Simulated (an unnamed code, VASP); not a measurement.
**SiC and the functional, program beside program**

The cell as given:

```
Si C
1.0
     0.00000    2.17900    2.17900
     2.17900    0.00000    2.17900
     2.17900    2.17900    0.00000
Si C
1 1
Direct
  0.00000 0.00000 0.00000
  0.75000 0.75000 0.75000
```

Kept alike: task relaxation of cell and atoms; k mesh 10 × 10 × 10; occupations fermi-dirac, width 0.05 eV; no spin polarisation. The mesh is that of the run's cell of 2 atoms. No spin-orbit coupling.

- A: unnamed code, all-electron LAPW, scalar-relativistic
- B: VASP; PBE PAW files C, Si, 600 eV (BLYP, PBE, PBEsol, RPBE, revPBE); LDA PAW files C, Si, 600 eV (LDA)

| functional | A: band gap on the mesh (eV) | B: band gap on the mesh (eV) |
| --- | --- | --- |
| BLYP | 1.725 | 1.733 |
| LDA | 1.300 | 1.289 |
| PBE | 1.372 | 1.370 |
| PBEsol | 1.243 | 1.234 |
| RPBE | 1.398 | 1.392 |
| revPBE | 1.389 | 1.383 |

Values on potentials made for another functional: B at BLYP, PBEsol, RPBE, revPBE. Values hold for each row's relaxed cell, which stops near the pressure aimed at (zero). A gap on the mesh can miss an edge between its points.

**Question.** How large is the effect of the functional, and do the programs agree on it?

**Answer.** From PBEsol to BLYP the band gap on the mesh moves by +0.482 in A, +0.499 in B (eV). Row by row the programs differ by 0.002 to 0.011, and over this span the shifts, as printed, agree within about 3 %. Shifts from PBEsol: BLYP +0.482, +0.499; LDA +0.057, +0.055; PBE +0.129, +0.136; RPBE +0.155, +0.158; revPBE +0.146, +0.149; the programs' shifts differ by up to 0.017.

Wall times: LDA cell relaxation in the unnamed code, 19 s on one thread; BLYP cell relaxation in the unnamed code, 22 s on one thread. Between them, the runs used one thread of Arm Neoverse V1 or Intel Xeon 6975P-C (Granite Rapids). The times give a sense of scale, and aren't a controlled comparison. The hosts were shared, and the unnamed code was a development build.
